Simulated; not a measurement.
The system is Ga2AsP.

```xyz
4
Lattice="1.9651 1.1346 6.4173 -1.9651 1.1346 6.4173 0.0000 -2.2691 6.4173" Properties=species:S:1:pos:R:3 pbc="T T T"
As    0.0000    0.0000   16.8466
Ga    0.0000    0.0000    9.5779
Ga    0.0000    0.0000    0.0471
P     0.0000    0.0000    7.2190
```

The cell comes from a database or a generator and needn't be the stable form of this composition.

Base run:

```yaml
Program: an electronic-structure code
Functional: LDA
Potentials_or_basis: built-in PAW
Cutoff: "420 eV (not typed: the program's choice for these potentials)"
k_mesh: 8 × 8 × 8
Occupations: fermi-dirac, width 0.05 eV
Spin: no spin polarisation
```

Its results: band gap on the k mesh 0.80 eV, direct; pressure -2.5 GPa; largest force 0.009 eV/Å.

Task: The run is repeated on the same cell with these changes: functional from LDA to r2SCAN; cutoff from 420 eV (not typed: the program's choice for these potentials) to 500 eV (not typed: the program's choice for these potentials). What comes out?

Result: Band gap on the k mesh 1.46 eV, direct; pressure 0.0 GPa; largest force 0.016 eV/Å.

r2SCAN gives the wider gap, since meta-GGAs in the generalised Kohn-Sham scheme recover part of the derivative discontinuity.

Caveats: the PAW data sets come from PBE, with cores solved anew for the run's functional, which leaves a small shift of forces and pressure.

Wall times with 4 atoms in the input: LDA band structure, 28 s; r2SCAN band structure, 37 s. They ran on one thread of Intel Xeon at 2.3 GHz. Launch command: `dft run input.yaml --threads 1 --pin off --max-ram 3584MiB --backend cpu --events-out ev --progress --plain --runs-dir out`. This isn't a like-for-like benchmark. The hosts were shared, and the program was a development build.
